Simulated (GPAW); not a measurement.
# FePt3 (Isoferroplatinum) (Pm-3m) in GPAW: band structure with r2SCAN

Aim: the band structure of FePt3 (Isoferroplatinum) with r2SCAN.

Everything below comes from runs of GPAW 26.7.0. Logs are shortened: lines on timing, memory, paths and dates and some standing lists are left out, and cuts for length are marked. The log counts tension as positive stress, the text compression.

### 1 The crystal as given

Symmetry: Pm-3m, No. 221, cubic system. The conventional cell has a = 3.864 Å, b = 3.864 Å, c = 3.864 Å, α = 90.00°, β = 90.00°, γ = 90.00°. Pt (site symmetry 4/mmm) has 8 Pt at 2.73 Å and 4 Fe at 2.73 Å as nearest neighbours. Around Fe (site symmetry m-3m) lie 12 Pt at 2.73 Å.

### 2 Band structure, r2SCAN, collinear spin, ferromagnetic start, spin-orbit coupling

The input, run.py:

```python
import numpy as np
from ase import Atoms
from ase.dft.bandgap import bandgap
from ase.io import write
from ase.units import GPa
from gpaw import GPAW, PW
from gpaw.spinorbit import soc_eigenstates

atoms = Atoms(['Pt', 'Pt', 'Pt', 'Fe'],
              cell=[[3.864, 0.0, 0.0],
                    [0.0, 3.864, 0.0],
                    [0.0, 0.0, 3.864]],
              scaled_positions=[[0.5, 0.5, 0.0],
                                [0.5, 0.0, 0.5],
                                [0.0, 0.5, 0.5],
                                [0.0, 0.0, 0.0]],
              pbc=True)
atoms.set_initial_magnetic_moments([0.0, 0.0, 0.0, 1.732])

calc = GPAW(mode=PW(600),
            xc='MGGA_X_R2SCAN+MGGA_C_R2SCAN',
            kpts={'size': (5, 5, 5), 'gamma': True},
            occupations={'name': 'fermi-dirac', 'width': 0.05},
            nbands=49,
            convergence={'density': 1e-05, 'energy': 1e-05},
            maxiter=150,
            txt='gpaw.txt')
atoms.calc = calc
energy = atoms.get_potential_energy()
forces = atoms.get_forces()
stress = atoms.get_stress()
calc.write('gs.gpw')
write('result.traj', atoms)
print(f'Energy: {energy:.6f} eV')
print('Forces (eV/A):')
print(forces.round(4))
print('Stress (GPa):', (stress / GPa).round(3))
print('Moments:', calc.get_magnetic_moments().round(3))
print('Fermi level:', round(calc.get_fermi_level(), 4), 'eV')
print(f'Gap: {bandgap(calc)[0]:.4f} eV, direct: {bandgap(calc, direct=True)[0]:.4f} eV')

path = atoms.cell.bandpath('GXMGRX,MR', npoints=60, eps=1e-4)
bs_calc = calc.fixed_density(kpts=path, symmetry='off', nbands=67,
                             convergence={'bands': 'CBM+6.0', 'eigenstates': 1e-6}, txt='bands.txt')
bs = bs_calc.band_structure()
bs.write('bs.json')
print(f'Gap on the path: {bandgap(bs_calc)[0]:.4f} eV')

soc = soc_eigenstates(bs_calc, theta=0, phi=0, ignore_xc_potential=True)
np.savetxt('soc_bands.dat', soc.eigenvalues(), fmt='%.4f')
mesh = soc_eigenstates('gs.gpw', theta=0, phi=0, ignore_xc_potential=True)
np.savetxt('soc_mesh.dat', mesh.eigenvalues(), fmt='%.4f')
print('Fermi level with spin-orbit coupling:', round(mesh.fermi_level, 4), 'eV')
```

Potentials or basis: GPAW PAW data sets (gpaw-data 1.2.1), pw.

Run with:

```bash
$ OMP_NUM_THREADS=1 python run.py
```

gpaw.txt:

```text
__  _  _
 | _ |_)|_||  |
 |__||  | ||/\| - 26.7.0

Input parameters:
  mode=PW(ecut=600.0),
  convergence={'density': 1e-05, 'energy': 1e-05},
  kpts=MonkhorstPack(size=(5, 5, 5), gamma=True),
  maxiter=150,
  nbands=49,
  occupations=Occupations(name='fermi-dirac', width=0.05),
  xc=XC(name='MGGA_X_R2SCAN+MGGA_C_R2SCAN')

Diagonalizing LCAO Hamiltonian
Converting LCAO to pw mode
   .--------.
  /|        |
 * |        |
 | |        |
 |Pt        |
 | .-Pt-----.
 |/    Pt  /
 Fe-------*

Atoms  # Å, Bohr magnetons
|   | symbol |        x |        y |        z |    initial magnetic moments |
|---|--------|----------|----------|----------|-----------------------------|
| 0 |     Pt | 1.932000 | 1.932000 | 0.000000 | ( 0.0000,  0.0000,  0.0000) |
| 1 |     Pt | 1.932000 | 0.000000 | 1.932000 | ( 0.0000,  0.0000,  0.0000) |
| 2 |     Pt | 0.000000 | 1.932000 | 1.932000 | ( 0.0000,  0.0000,  0.0000) |
| 3 |     Fe | 0.000000 | 0.000000 | 0.000000 | ( 0.0000,  0.0000,  1.7320) |

Unit cell  # Å
| periodic |        x |        y |        z |  lengths |    angles |
|----------|----------|----------|----------|----------|-----------|
|      yes | 3.864000 | 0.000000 | 0.000000 | 3.864000 | 90.000000 |
|      yes | 0.000000 | 3.864000 | 0.000000 | 3.864000 | 90.000000 |
|      yes | 0.000000 | 0.000000 | 3.864000 | 3.864000 | 90.000000 |

Number of symmetries: 48
Symmetry operations  # r_c * U_cc + t_c -> r_c
|    | kind |            matrix            |
|----|------|------------------------------|
|  0 |  E   |  1, 0, 0,  0, 1, 0,  0, 0, 1 |
|  1 |  σ   |  1, 0, 0,  0, 1, 0,  0, 0,-1 |
|  2 |  σ   |  1, 0, 0,  0, 0, 1,  0, 1, 0 |
|  3 |  C4  |  1, 0, 0,  0, 0, 1,  0,-1, 0 |
|  4 |  C4  |  1, 0, 0,  0, 0,-1,  0, 1, 0 |
|  5 |  σ   |  1, 0, 0,  0, 0,-1,  0,-1, 0 |
|  6 |  σ   |  1, 0, 0,  0,-1, 0,  0, 0, 1 |
|  7 |  C2  |  1, 0, 0,  0,-1, 0,  0, 0,-1 |
|  8 |  σ   |  0, 1, 0,  1, 0, 0,  0, 0, 1 |
|  9 |  C2  |  0, 1, 0,  1, 0, 0,  0, 0,-1 |
| 10 |  C3  |  0, 1, 0,  0, 0, 1,  1, 0, 0 |
| 11 |  S6  |  0, 1, 0,  0, 0, 1, -1, 0, 0 |
| 12 |  S6  |  0, 1, 0,  0, 0,-1,  1, 0, 0 |
| 13 |  C3  |  0, 1, 0,  0, 0,-1, -1, 0, 0 |
| 14 |  C4  |  0, 1, 0, -1, 0, 0,  0, 0, 1 |
| 15 |  S4  |  0, 1, 0, -1, 0, 0,  0, 0,-1 |
| 16 |  C3  |  0, 0, 1,  1, 0, 0,  0, 1, 0 |
| 17 |  S6  |  0, 0, 1,  1, 0, 0,  0,-1, 0 |
| 18 |  σ   |  0, 0, 1,  0, 1, 0,  1, 0, 0 |
| 19 |  C4  |  0, 0, 1,  0, 1, 0, -1, 0, 0 |
| 20 |  C2  |  0, 0, 1,  0,-1, 0,  1, 0, 0 |
| 21 |  S4  |  0, 0, 1,  0,-1, 0, -1, 0, 0 |
| 22 |  S6  |  0, 0, 1, -1, 0, 0,  0, 1, 0 |
| 23 |  C3  |  0, 0, 1, -1, 0, 0,  0,-1, 0 |
| 24 |  S6  |  0, 0,-1,  1, 0, 0,  0, 1, 0 |
| 25 |  C3  |  0, 0,-1,  1, 0, 0,  0,-1, 0 |
| 26 |  C4  |  0, 0,-1,  0, 1, 0,  1, 0, 0 |
| 27 |  σ   |  0, 0,-1,  0, 1, 0, -1, 0, 0 |
| 28 |  S4  |  0, 0,-1,  0,-1, 0,  1, 0, 0 |
| 29 |  C2  |  0, 0,-1,  0,-1, 0, -1, 0, 0 |
| 30 |  C3  |  0, 0,-1, -1, 0, 0,  0, 1, 0 |
| 31 |  S6  |  0, 0,-1, -1, 0, 0,  0,-1, 0 |
| 32 |  C4  |  0,-1, 0,  1, 0, 0,  0, 0, 1 |
| 33 |  S4  |  0,-1, 0,  1, 0, 0,  0, 0,-1 |
| 34 |  S6  |  0,-1, 0,  0, 0, 1,  1, 0, 0 |
| 35 |  C3  |  0,-1, 0,  0, 0, 1, -1, 0, 0 |
| 36 |  C3  |  0,-1, 0,  0, 0,-1,  1, 0, 0 |
| 37 |  S6  |  0,-1, 0,  0, 0,-1, -1, 0, 0 |
| 38 |  σ   |  0,-1, 0, -1, 0, 0,  0, 0, 1 |
| 39 |  C2  |  0,-1, 0, -1, 0, 0,  0, 0,-1 |
| 40 |  σ   | -1, 0, 0,  0, 1, 0,  0, 0, 1 |
| 41 |  C2  | -1, 0, 0,  0, 1, 0,  0, 0,-1 |
| 42 |  C2  | -1, 0, 0,  0, 0, 1,  0, 1, 0 |
| 43 |  S4  | -1, 0, 0,  0, 0, 1,  0,-1, 0 |
| 44 |  S4  | -1, 0, 0,  0, 0,-1,  0, 1, 0 |
| 45 |  C2  | -1, 0, 0,  0, 0,-1,  0,-1, 0 |
| 46 |  C2  | -1, 0, 0,  0,-1, 0,  0, 0, 1 |
| 47 |  i   | -1, 0, 0,  0,-1, 0,  0, 0,-1 |

BZ-sampling:
  Number of BZ points: 125
  Number of IBZ points: 10

  Monkhorst-Pack size: [5, 5, 5]
  Monkhorst-Pack shift: [0, 0, 0]

K-points  # in reciprocal-cell coordinates
|   |                                coordinates |     weight |
|---|--------------------------------------------|------------|
| 0 | (  0.00000000,   0.00000000,   0.00000000) | 0.00800000 |
| 1 | (  0.20000000,   0.00000000,   0.00000000) | 0.04800000 |
| 2 | (  0.20000000,   0.20000000,   0.00000000) | 0.09600000 |
| 3 | (  0.20000000,   0.20000000,   0.20000000) | 0.06400000 |
| 4 | (  0.40000000,   0.00000000,   0.00000000) | 0.04800000 |
| 5 | (  0.40000000,   0.20000000,   0.00000000) | 0.19200000 |
| 6 | (  0.40000000,   0.20000000,   0.20000000) | 0.19200000 |
| 7 | (  0.40000000,   0.40000000,   0.00000000) | 0.09600000 |
| 8 | (  0.40000000,   0.40000000,   0.20000000) | 0.19200000 |
| 9 | (  0.40000000,   0.40000000,   0.40000000) | 0.06400000 |

Plane wave coefficients: 1937
Cutoff: 600.0 eV

Spin-components: 2 (collinear spins)
Bands:           49
Projectors:      24
Spin-degeneracy: 1
Datatype:        complex128

Parallelization:
  kpt:    1
  domain: 1
  band:   1

Density:
  Valence electrons: 56.0
  Components: 2
  Grid points: [24 24 24]
  Charge: 0.0  # |e|

Potential:
  Grid points: [24 24 24]

species:
  Pt:
    name:    Platinum
    Z:       78.0
    valence: 16
    core:    62
    charge:  0.0  # [|e|]
    compensation charges:
      type: gauss
      rc: 0.41  # [Å]
      lmax: 2
    cutoffs:
      filter: 2.26  # [Å]
      core: 2.26  # [Å]
    projectors
    | kind |    occ | energy [eV] | rcut [Å] |
    |------|--------|-------------|----------|
    |   6s |  1.000 |      -5.628 |    1.307 |
    |   5p |  6.000 |     -56.051 |    1.371 |
    |   6p |  0.000 |      -0.845 |    1.371 |
    |   5d |  9.000 |      -6.153 |    1.307 |
    |    s |        |      21.583 |    1.307 |
    |    d |        |      21.058 |    1.307 |

    Using partial waves for Pt as LCAO basis

  Fe:
    name:    Iron
    Z:       26.0
    valence: 8
    core:    18
    charge:  0.0  # [|e|]
    compensation charges:
      type: gauss
      rc: 0.33  # [Å]
      lmax: 2
    cutoffs:
      filter: 2.06  # [Å]
      core: 2.67  # [Å]
    projectors
    | kind |    occ | energy [eV] | rcut [Å] |
    |------|--------|-------------|----------|
    |   4s |  2.000 |      -5.291 |    1.164 |
    |   4p |  0.000 |      -1.326 |    1.058 |
    |   3d |  6.000 |      -7.505 |    1.058 |
    |    s |        |      21.920 |    1.164 |
    |    p |        |      25.885 |    1.058 |
    |    d |        |      19.706 |    1.058 |

    Using partial waves for Fe as LCAO basis

Reference energy: -1535745.542902  # eV

eigensolver:
  PPCG
  Converge bands: occupied
  niter=2

density mixing:
  MSR1-Mixer
  Pratt-step length: 0.05
  Maximum mixing coefficient: 0.75
  Old densities: 10
  SVD Regularization: 0.005
  Good broyden scale: 1.0
  Trust region scale: 1.0
  Backstep threshold: 4.0
  History deletion threshold: 6.0
  Fourier metric: weight=20.0, sigma=0.015

occupation numbers:
  Fermi-Dirac:
    width: 0.0500  # eV

poisson solver:
  ecut: 4800.0  # eV

xc functional:
  name: MGGA_X_R2SCAN+MGGA_C_R2SCAN with 2 nearest neighbor stencil

convergence criteria:
- Maximum integral of absolute [dens]ity change: 1e-05 electrons / valence electron
- Maximum [total energy] change in last 3 cyles: 1e-05 eV / valence electron
- Maximum integral of absolute [eigenst]ate change: 4e-08 eV^2 / valence electron
maximum number of iterations: 150

SCF iterations
|iter     | |      energy | eigst |  dens |  magmom |
|---------|-|-------------|-------|-------|---------|
|iter:   1| |  -93.097510 | +0.42 |       |  +1.7332|
|iter:   2| |  -80.859803 | -1.16 | -0.84 |  +1.7310|
|iter:   3| |  -80.715562 | -2.43 | -1.10 |  +1.8399|
|iter:   4| |  -81.024188 | -2.12 | -1.10 |  +2.3799|
|iter:   5| |  -81.199871 | -2.32 | -1.20 |  +2.9052|
|iter:   6| |  -81.142527 | -2.73 | -1.25 |  +3.2904|
|iter:   7| |  -81.431199 | -2.54 | -1.43 |  +4.1236|
|iter:   8| |  -81.492319 | -2.90 | -1.79 |  +4.6329|
|iter:   9| |  -81.499085 | -3.98 | -2.33 |  +4.6216|
|iter:  10| |  -81.502582 | -4.17 | -2.48 |  +4.6535|
|iter:  11| |  -81.503496 | -4.36 | -2.86 |  +4.7113|
|iter:  12| |  -81.503338 | -5.24 | -2.69 |  +4.7162|
|iter:  13| |  -81.503392c| -5.83 | -3.06 |  +4.7013|
|iter:  14| |  -81.503428c| -6.75 | -3.63 |  +4.6975|
|iter:  15| |  -81.503434c| -7.56c| -4.28 |  +4.6961|
|iter:  16| |  -81.503436c| -7.96c| -4.77 |  +4.6960|
|iter:  17| |  -81.503435c| -8.25c| -5.10c|  +4.6960|

Converged in 17 steps
Energy contributions relative to reference atoms: (reference = -1535745.542902)

Energy contributions:
  Kinetic:          26.966786
  Coulomb:         -27.275986
  Zero:             -1.569914
  External:          0.000000
  Xc:              -79.616960
  Entropy:          -0.014721
  Spinorbit:         0.000000
  ----------------------------
  Free energy:     -81.510795
  Extrapolated:    -81.503435

dipole moment: (-22.602569, -22.602569, -22.602569)  # |e|*Ang

Total magnetic moment: (0.000000, 0.000000, 4.696011)

Local magnetic moments
|        x |        y |        z |
|----------|----------|----------|
| 0.000000 | 0.000000 | 0.438193 |  # Pt   0
| 0.000000 | 0.000000 | 0.438193 |  # Pt   1
| 0.000000 | 0.000000 | 0.438193 |  # Pt   2
| 0.000000 | 0.000000 | 3.436617 |  # Fe   3

Fermi level: 11.754
Eigenvalues  # (at kpt = [0.000, 0.000, 0.000])
| band index |      eig [eV] | occ [0-1] |      eig [eV] | occ [0-1] |
|------------|---------------|-----------|---------------|-----------|
|          0 |       -43.125 |     1.000 |       -42.697 |     1.000 |
|        ... |               |           |               |           |
|         16 |         7.143 |     1.000 |         8.659 |     1.000 |
|         17 |         7.143 |     1.000 |         8.659 |     1.000 |
|         18 |         7.143 |     1.000 |         8.659 |     1.000 |
|         19 |         8.331 |     1.000 |        10.569 |     1.000 |
|         20 |         8.331 |     1.000 |        10.569 |     1.000 |
|         21 |        10.074 |     1.000 |        11.942 |     0.023 |
[... 8 lines left out ...]
|         30 |        13.371 |     0.000 |        13.294 |     0.000 |
|         31 |        13.371 |     0.000 |        13.294 |     0.000 |
|        ... |               |           |               |           |
|         48 |        33.558 |     0.000 |        33.880 |     0.000 |

No gap
No difference between direct/indirect transitions

Forces  # eV/Ang
|        x |        y |        z |
|----------|----------|----------|
| -0.00000 | -0.00000 |  0.00000 |  # Pt   0
| -0.00000 |  0.00000 | -0.00000 |  # Pt   1
|  0.00000 |  0.00000 |  0.00000 |  # Pt   2
|  0.00000 |  0.00000 |  0.00000 |  # Fe   3

Stress tensor  # eV/Ang^3
|         x |         y |         z |
|-----------|-----------|-----------|
| -0.041292 | -0.000000 |  0.000000 |
| -0.000000 | -0.041292 |  0.000000 |
|  0.000000 |  0.000000 | -0.041292 |

# Writing to gs.gpw (mode='')
```

Run time: 9.2 min. Hardware: 1 thread of Arm Neoverse V2, shared host; peak memory 0.77 GiB.

What came out:

```
Free energy             : -81.5108 eV
Pressure                : 6.6 GPa
Band gap along the path : none (metal or under the smearing width)
Net moment              : 4.70 μB per cell
Site moments            : Pt +0.44; Fe +3.44 μB
```

Levels at the corners of the path, in eV from the Fermi level:
| point | band 53 | band 54 | band 55 | band 56 | band 57 | band 58 | band 59 | band 60 |
| --- | --- | --- | --- | --- | --- | --- | --- | --- |
| Γ | 0.70 | 0.77 | 1.02 | 1.27 | 1.29 | 1.32 | 1.32 | 1.33 |
| X | -1.80 | -1.04 | -0.73 | -0.35 | -0.34 | 0.21 | 0.39 | 0.81 |
| M | -1.70 | -1.59 | -1.56 | -0.60 | -0.09 | -0.06 | 0.40 | 0.79 |
| Γ | 0.70 | 0.77 | 1.02 | 1.27 | 1.29 | 1.32 | 1.32 | 1.33 |
| R | -0.38 | -0.34 | -0.20 | -0.18 | -0.16 | -0.09 | 0.24 | 0.36 |
| X | -1.80 | -1.04 | -0.73 | -0.35 | -0.34 | 0.21 | 0.39 | 0.81 |
| M | -1.70 | -1.59 | -1.56 | -0.60 | -0.09 | -0.06 | 0.40 | 0.79 |
| R | -0.38 | -0.34 | -0.20 | -0.18 | -0.16 | -0.09 | 0.24 | 0.36 |

Caveat: spin-orbit coupling was added after a scalar SCF, so levels and gaps hold it while energy, forces, pressure and moments don't; this program's spin-orbit splittings come out too wide for heavy elements; the PAW data sets were made with another functional, which shifts forces and pressure a little.
